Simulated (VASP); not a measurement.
A run of VASP 6.6.1 is set up as follows.

File INCAR:

```
PREC = Accurate
ENCUT = 900
EDIFF = 1E-8
ISMEAR = 1
SIGMA = 0.1
LREAL = False
LASPH = True
NELM = 100
ALGO = Normal
ISIF = 2
LWAVE = False
LCHARG = False
GGA = PS
ADDGRID = False
```

Contents of KPOINTS:

```
regular mesh
0
Gamma
  18 18 18
```

Contents of POSCAR:

```
InRh
1.0
    3.1960000000      0.0000000000      0.0000000000
    0.0000000000      3.1960000000      0.0000000000
    0.0000000000      0.0000000000      3.1960000000
In Rh
1 1
Direct
    0.5043580000      0.5144610000      0.4853950000
    0.0040940000     -0.0130580000      0.0138440000
```

Potentials or basis: VASP PAW PBE potentials, release 64 (In_d, Rh_pv).

Command:

```sh
$ cat potpaw_PBE.64/In_d/POTCAR potpaw_PBE.64/Rh_pv/POTCAR > POTCAR
$ mpirun -np 1 vasp_std > vasp.out
```

Problem. Predict the largest force.

Solution. 0.813 eV/Å.

Problem. Estimate the band gap on the k mesh.

Solution. None (metal or under the smearing width).

Forces on the atoms (eV/Å):
```
In  -0.006 -0.566  0.584
Rh   0.006  0.566 -0.584
```

Caveat: the PAW data sets were made with another functional, which shifts forces and pressure a little.

Run time: the PBEsol single point behind this (2 atoms in its input) needed 34 min on one MPI rank of Intel Xeon Platinum 8259CL (Skylake/Cascade Lake). The host was shared, so the time is rough.
